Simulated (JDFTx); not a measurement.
Ce:

```
CELL_PARAMETERS angstrom
3.65000 0.00000 0.00000
-1.82500 3.16099 0.00000
0.00000 0.00000 5.96000
ATOMIC_POSITIONS crystal
Ce 0.66667 0.33333 0.75000
Ce 0.33333 0.66667 0.25000
```

This isn't the form of Ce at room conditions, which is fcc.

```yaml
Program: JDFTx 1.7.0 (patched build)
Task: single point
Functional: PBE
Potentials_or_basis: PseudoDojo-SR-PBE-0.4 3+ lanthanide files
Cutoff: 680 eV
Density_cutoff: 5442 eV
k_mesh: 8 × 8 × 5
Occupations: fermi-dirac, width 0.05 eV
Spin: no spin polarisation
```

On this cell: largest force under 0.003 eV/Å; band gap on the k mesh none (metal or under the smearing width).

The same run follows on a disturbed copy (atoms moved at random, drawn with an rms of 0.05 Å):

```
Ce
1.0
     3.65000    0.00000    0.00000
    -1.82500    3.16099    0.00000
     0.00000    0.00000    5.96000
Ce
2
Direct
  0.68082 0.34405 0.75453
  0.33497 0.66892 0.25047
```

Problem. What does the disturbed cell give?

Solution. The energy (extrapolated to zero smearing) moves by +0.2 meV/atom; largest force 0.067 eV/Å; band gap on the k mesh none (metal or under the smearing width).

Forces in eV/Å, atoms in the order of the input:
```
Ce   0.010  0.008 -0.065
Ce  -0.010 -0.008  0.065
```

Caveats: the empty levels aren't tightly converged; the 4f electrons are frozen in the core as for a trivalent ion, so they carry no moment and show no levels.

Cost: of two timed runs behind this (PBE single point; inputs of 2 atoms), the shorter needed 30 s of wall time and the longer 2.6 min, on one thread of AMD EPYC 9R14 (Zen 4). Launch command: `jdftx -c 1 -i Ce.in -o Ce.out`. The hosts were shared, so the times are rough.
